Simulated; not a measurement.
# B2W: strong compression, part 2 of 2

Aim: compress B2W step by step, far beyond the usual range, and follow pressure and electronic structure. Methods of the runs shown: LAPW and crystal datasets. Companion runs by PAW are cited. Its runs: the reference run (LAPW); volume scaled by 0.85 (LAPW); volume scaled by 0.75 (LAPW); volume scaled by 0.45 (LAPW and crystal datasets).

DFT PBE; a database cell (COD). «Crystal datasets» are all-electron PAW datasets made for this crystal. Earlier steps stand in the parts before.

### Step 6. Volume scaled by 0.45, crystal datasets

The input, input.yaml:

```yaml
crystal:
  lattice:
    - [2.3142544858, 0.0, 0.0]
    - [-1.1571272429, 2.0042031755, 0.0]
    - [0.0, 0.0, 2.3372437688]
  atoms:
    - { symbol: B, position: [0.3333333333, 0.6666666667, 0.5] }
    - { symbol: B, position: [0.6666666667, 0.3333333333, 0.5] }
    - { symbol: W, position: [0.0, 0.0, 0.0] }
kpoints:
  mp_grid: { grid: [14, 14, 12] }
scf:
  occupations: { method: fermi_dirac, width: 0.05 }
hamiltonian:
  xc: pbe
  pseudopotentials: { kind: all_electron, datasets: crystal }
output:
  forces: true
  stress: true
  eigenvalues: true
  efg: { contact_densities: true }
```

Command:

```
> dft run input.yaml --threads 1 --pin off --max-ram 3072MiB --backend cpu --events-out ev --progress --plain --runs-dir out
```

What it wrote:

```text
hamiltonian.pseudopotentials.datasets: crystal makes datasets for this crystal and solves the spheres of its atoms anew in each pass: cutoff 620.0 eV, the density's 4960.0 eV; for an error of 0.50 meV an atom under PBE, 1.5 meV for the cell; an energy difference from a run of another recipe may be off by several times the error for the cell, under r2SCAN by more, where some 0.1 meV an atom stays at smaller errors; B in spheres of 0.667 Å, 3 of its electrons in bands, 2 on its site; W in spheres of 1.106 Å, 14 of its electrons in bands, 14 on its site; only band paths and densities of states list, in semicore columns, the levels of the semicore shells that are solved separately: 1s of B, 4f of W
W: output.efg is read without spin–orbit coupling, which moves field gradients at and beside such atoms by some per cent and up to a factor of two; PAW files take it under magnetization.noncollinear and magnetization.spin_orbit
Engine: dft
Pseudopotentials: kind: all_electron
Pseudopotential: B, paw, valence charge 5, recommended cutoff 620 eV (normal), Koelling and Harmon's equation, gaussian nucleus
Pseudopotential: W, paw, valence charge 28, recommended cutoff 620 eV (normal), Koelling and Harmon's equation, gaussian nucleus
Functional definition: PBE
  parameter kappa = 0.804
  parameter beta = 0.06672455060314922
  exchange = pbe_x(kappa = kappa, mu = beta*pi^2/3)
  correlation = pbe_c(beta = beta)
Crystal: 3 atoms, lattice volume = 10.841 Å³
Basis set: ecut = 620 eV, 393 PW (Γ), exchange–correlation on 54×54×54 points (8 copies of the dense FFT grid, shifted against one another)
Bands: 14, of which v1, the nominal top of the filled ones, is band 10 counted from 1 (9 counted from 0)
Symmetry: 24 space group operations
Space group: P6/mmm (ITA 191), of the structure as read, at distance tolerance 2.2e-5 Å
k-points: 168 of 2352
Non-local potential: B, projectors of the file, l = 0: 1, l = 1: 1
Non-local potential: W, projectors of the file, l = 0: 2, l = 1: 2, l = 2: 1
PAW form: soft (Blöchl's): semilocal exchange-correlation on the pseudo side does not see the compensation charge
PAW one-centre angular grid: B, 110 points (default); XC on its mesh's 1843 points in the sphere
PAW one-centre angular grid: W, 590 points (default); XC on its mesh's 1749 points in the sphere
Initial density: superposition of atomic densities (neutral atoms: chi_scale 0, normalization atom)
Initial wavefunctions: pseudopotential atomic-orbital guess
Functional: x = pbe(κ = 0.804, μ = 0.2195149727645171), c = pbe(β = 0.06672455060314922)
iter 1 solved again at ethr=8.23e-2 eV; its pass at ethr=1.00e-1 eV (dr2=1.65e1 eV) is discarded
SCF iter   1: F=—  HF=-440519.818332 eV  |F-HF|=—  |Δ(HF+E_count)|=         —  Δρ=3.87e-1  dr2=1.73e1  ethr=8.23e-2  ⟨swp⟩=2.1  Hψ=13880  notcnv=0
preconditioner: auto → none  [metal: Δε(μ)=0.075 eV  Ē_g=29.351 eV  σ=0.050 eV  W_gap=0.33  n_scr=2 (ndim 8)  ℏωp=47.8 eV  f_vac=0.000  D(μ)=0.35/eV (n_scr^D=0)  sad-step TF]
SCF iter   2: F=—  HF=-440515.461556 eV  |F-HF|=—  |Δ(HF+E_count)|=    4.36e0  Δρ=1.98e-1  dr2=4.33e0  ethr=8.23e-2  ⟨swp⟩=2.6  Hψ=4832  notcnv=0
SCF iter   3: F=—  HF=-440515.914187 eV  |F-HF|=—  |Δ(HF+E_count)|=   4.53e-1  Δρ=8.60e-2  dr2=7.40e-1  ethr=2.17e-2  ⟨swp⟩=3.8  Hψ=6664  notcnv=0  defer=1
SCF iter   4: F=—  HF=-440515.133701 eV  |F-HF|=—  |Δ(HF+E_count)|=   7.80e-1  Δρ=3.21e-2  dr2=1.07e-1  ethr=3.70e-3  ⟨swp⟩=3.9  Hψ=7125  notcnv=0  defer=2
SCF iter   5: F=—  HF=-440515.125655 eV  |F-HF|=—  |Δ(HF+E_count)|=   8.05e-3  Δρ=1.70e-2  dr2=2.39e-2  ethr=5.36e-4  ⟨swp⟩=3.9  Hψ=7634  notcnv=0  defer=40
SCF iter   6: F=—  HF=-440515.123723 eV  |F-HF|=—  |Δ(HF+E_count)|=   1.93e-3  Δρ=7.13e-3  dr2=3.69e-3  ethr=1.20e-4  ⟨swp⟩=3.4  Hψ=6223  notcnv=0  defer=19
SCF iter   7: F=—  HF=-440515.122714 eV  |F-HF|=—  |Δ(HF+E_count)|=   1.01e-3  Δρ=3.23e-3  dr2=7.60e-4  ethr=1.84e-5  ⟨swp⟩=2.5  Hψ=4300  notcnv=0  defer=43
SCF iter   8: F=—  HF=-440515.122411 eV  |F-HF|=—  |Δ(HF+E_count)|=   3.04e-4  Δρ=1.28e-3  dr2=1.24e-4  ethr=3.80e-6  ⟨swp⟩=2.4  Hψ=5746  notcnv=0  defer=21
iter 9 solved again at ethr=1.92e-8 eV; its pass at ethr=6.21e-7 eV (dr2=3.83e-6 eV) is discarded
SCF iter   9: F=—  HF=-440515.122365 eV  |F-HF|=—  |Δ(HF+E_count)|=   4.58e-5  Δρ=2.07e-4  dr2=3.67e-6  ethr=1.92e-8  ⟨swp⟩=2.9  Hψ=8652  notcnv=0  defer=11
SCF iter  10: F=—  HF=-440515.122364 eV  |F-HF|=—  |Δ(HF+E_count)|=   6.33e-7  Δρ=1.53e-5  dr2=1.79e-8  ethr=1.84e-8  ⟨swp⟩=3.1  Hψ=4734  notcnv=0  defer=8
SCF iter  11: F=-440515.122364 eV  HF=-440515.122364 eV  |F-HF|=8.73e-10  |Δ(HF+E_count)|=   1.69e-8  Δρ=2.89e-6  dr2=5.69e-10  ethr=8.96e-11  ⟨swp⟩=3.3  Hψ=5616  notcnv=0  defer=6
SCF 1 converged in 11 iterations: F = -440515.122359 eV  dr2 = 5.69e-10
  Residual-converged pass: ⟨swp⟩=2.8  Hψ=3924  notcnv=0  max |occ|·‖R‖ = 6.4e-6 eV (tolerance 6.5e-6 eV)  dr2=8.32e-10  dr2_onsite=1.54e-9  max |Δocc| = 1.0e-9
SCF converged after 11 iterations
Free energy (F): -440515.122359 eV
Harris-Foulkes:  -440515.122359 eV  (|F-HF|=8.73e-10)
Internal energy: -440515.117969 eV  (E = F + TS)
E sigma→0 (E₀):  -440515.120164 eV
Entropy (-TS):   -0.004390 eV (-1.463 meV/atom)
Past the cutoff: the bands carry plane waves up to 1.75 times it, of which those up to 1.5 times it add -0.000268 eV an atom, each by itself; the spheres take 0.000145 eV an atom off the energy for waves past 1.75 times it
By the cutoff:   a pressure is off by up to 0.021 GPa (1.2 times the spheres' own share and the shells' term, over an atom's volume, and 0.004 GPa: a bound that held against runs at twice the plane waves)
Past the cutoffs: a stress includes 0.0438 GPa for waves and charges beyond them, in addition to the slope of what the spheres take
In the spheres:  the bands' charges fall short by 4.4e-7 e at most (sound up to 1e-3), those of shells solved beside the bands by 5.6e-6 e (sound up to 5e-4)
Fermi energy:    59.446096 eV
--- Per-component energies (eV) ---
  The terms above E_closure are by the made datasets' own strengths, without shells solved beside the bands.
--- Forces (eV/Å), atoms counted from 1 ---
  atom   1  B      0.00000000     0.00000000    -0.00000000
  atom   2  B      0.00000000    -0.00000000     0.00000000
  atom   3  W     -0.00000000    -0.00000000     0.00000000
  max |Σ_I F_I| component: 7.40e-17 eV/Å
--- Stress (GPa, compression-positive) ---
     1677.013343       0.000000      -0.000000
        0.000000    1677.013343      -0.000000
       -0.000000      -0.000000    1758.230880
  P = ⅓ Tr σ = 1704.0859 GPa (17040.859 kbar)
  It holds what live shells' own plane waves past their cutoff add
--- PAW observables at the nuclei: V_zz in 10²¹ V/m², potentials from the cell's mean, atoms counted from 1 ---
  atom   1  B  V_zz =    +0.025718   η = 0.0000   by run symmetry: allowed
            electrostatic potential = -375.437767 V   contact ρ = 491.205165 e/Å³
  atom   2  B  V_zz =    +0.025718   η = 0.0000   by run symmetry: allowed
            electrostatic potential = -375.437767 V   contact ρ = 491.205165 e/Å³
  atom   3  W  V_zz =    +5.877744   η = 0.0000   by run symmetry: allowed
            electrostatic potential = -14852.340643 V   contact ρ = 8817980.544217 e/Å³
--- Band table (eV; the first three rows and the last of 168) ---
  k-point 0: bands = ["-18.1886", "17.3806", "19.5848", "19.5848", "37.2864", "44.7766", "45.7148", "45.7148", "55.7519", "61.7912", "61.7912", "64.8991", "65.7439", "65.7439"]
  k-point 1: bands = ["-18.1577", "16.9951", "19.6266", "19.6266", "37.8023", "45.0327", "45.9150", "45.9150", "55.7125", "59.6657", "59.6657", "64.4683", "65.6450", "65.6450"]
  k-point 2: bands = ["-18.0727", "16.0259", "19.7422", "19.7422", "39.0004", "45.8367", "46.5118", "46.5118", "55.7376", "56.7686", "56.7686", "63.2022", "63.2022", "63.5506"]
  k-point 167: bands = ["-16.5268", "14.3138", "15.0291", "15.9610", "38.1056", "39.0376", "49.2407", "51.5263", "51.6231", "64.9825", "71.8925", "72.0177", "72.6386", "74.5172"]
  guard bands above this table: 0 of the run's 14 bands, where the rule asks 2: the bands that hold charge and the lowest empty level above them stay in the table. A level can be missing at the table's top as with no guard band: raise scf.n_extra_bands
```

Wall time 33 s (1 thread of AMD EPYC 9R45 (Zen 5), shared host); peak memory 2.2 GiB.

Read from it: pressure 1704.09 GPa; no gap; Vzz B1 0.03 (η = 0.00), W3 5.88 (η = 0.00) (10²¹ V/m²).

### Step 7. All runs together

Rows by PAW come from runs of the same series that aren't printed here.

| method | volume over the first | volume (Å³/atom) | pressure (GPa) | SCF cycles, all passes |
| --- | --- | --- | --- | --- |
| LAPW | 1 | 8.030 | 37.51 | 8 |
| LAPW | 0.85 | 6.826 | 141.54 | 8 |
| LAPW | 0.75 | 6.023 | 269.80 | 8 |
| LAPW | 0.45 | 3.614 | 1704.08 | 8 |
| PAW | 1 | 8.030 | 37.58 | 6 |
| PAW | 0.85 | 6.826 | 142.12 | 6 |
| PAW | 0.75 | 6.023 | 271.10 | 6 |
| PAW | 0.45 | 3.614 | 1717.73 | 8 |
| crystal datasets | 0.45 | 3.614 | 1704.09 | 11 |

### Step 8. Outcome

This closing draws on all 2 parts.

```
                                       quantity       value
            LAPW pressure at 0.45 of the volume  1704.1 GPa
             PAW pressure at 0.45 of the volume  1717.7 GPa
crystal datasets pressure at 0.45 of the volume  1704.1 GPa
    fitted bulk modulus at zero pressure (LAPW)     338 GPa
                        its pressure derivative        3.90
```

**Reading.** At 0.45 of the starting volume LAPW gives 1704 GPa. One third-order Birch-Murnaghan curve follows these points (B₀ = 338 GPa, B′ = 3.90, misfit at most 0.25 GPa). A fit over so wide a range leans to the high pressures, so B₀ can be off by several per cent. Where LAPW's pressure is over 3 GPa, PAW's departs from it by at most 0.8 %, at 0.45 of the volume. The ions are at rest, and the electrons smeared by 0.05 eV. Spin-orbit coupling is left out, though the cell holds W; in elements this heavy it can shift bands and gaps by tenths of an eV.
